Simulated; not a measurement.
The system is TlCu2S2 (Thalcusite).

```
Tl Cu S
1.0
    -1.88855    1.88855    6.68955
     1.88855   -1.88855    6.68955
     1.88855    1.88855   -6.68955
Tl Cu S
1 2 2
Direct
  0.00000 0.00000 0.00000
  0.25000 0.75000 0.50000
  0.75000 0.25000 0.50000
  0.64000 0.64000 0.00000
  0.36000 0.36000 0.00000
```

Base run:

| Property | Result |
| --- | --- |
| Program | unnamed code |
| Functional | LDA |
| Potentials or basis | built-in PAW |
| Cutoff | 420 eV (not typed: the program's choice for these potentials) |
| k mesh | 10 × 10 × 10 |
| Occupations | fermi-dirac, width 0.05 eV |
| Spin | no spin polarisation |
| Hubbard terms | Cu d U = 2 eV |

Its results: band gap on the k mesh none (metal or under the smearing width); pressure -7.2 GPa; largest force 1.005 eV/Å.

Problem. After a change of settings the same cell gave: band gap on the k mesh none (metal or under the smearing width); pressure -6.3 GPa; largest force 0.724 eV/Å. Which change was it?
A. hubbard terms from Cu d U = 2 eV to Cu d U = 6 eV
B. hubbard terms from Cu d U = 2 eV to Cu d U = 1 eV
C. hubbard terms from Cu d U = 2 eV to none; hubbard projectors from ortho-atomic (the default) to none

Solution. A.

Caveats: spin-orbit coupling is left out, which moves the levels of the heavy elements; the run has no spin polarisation; U without spin polarisation on a metal has little footing; the PAW data sets come from PBE, with cores solved anew for the run's functional, which leaves a small shift of forces and pressure; forces of over 1 eV/Å show positions far from the minimum, so gaps and moduli don't describe the material at rest (some runs).

Wall time of the runs with 5 atoms in the input: LDA band structure, 46 s; LDA+U band structure (7 runs), 45 to 56 s each. They ran on 2 threads of Arm Neoverse N1. Launch command: `dft run input.yaml --threads 2 --pin off --max-ram 5632MiB --backend cpu --events-out ev --progress --plain --runs-dir out`. Each time covers all that its run computed. The hosts were shared, and the program was a development build.
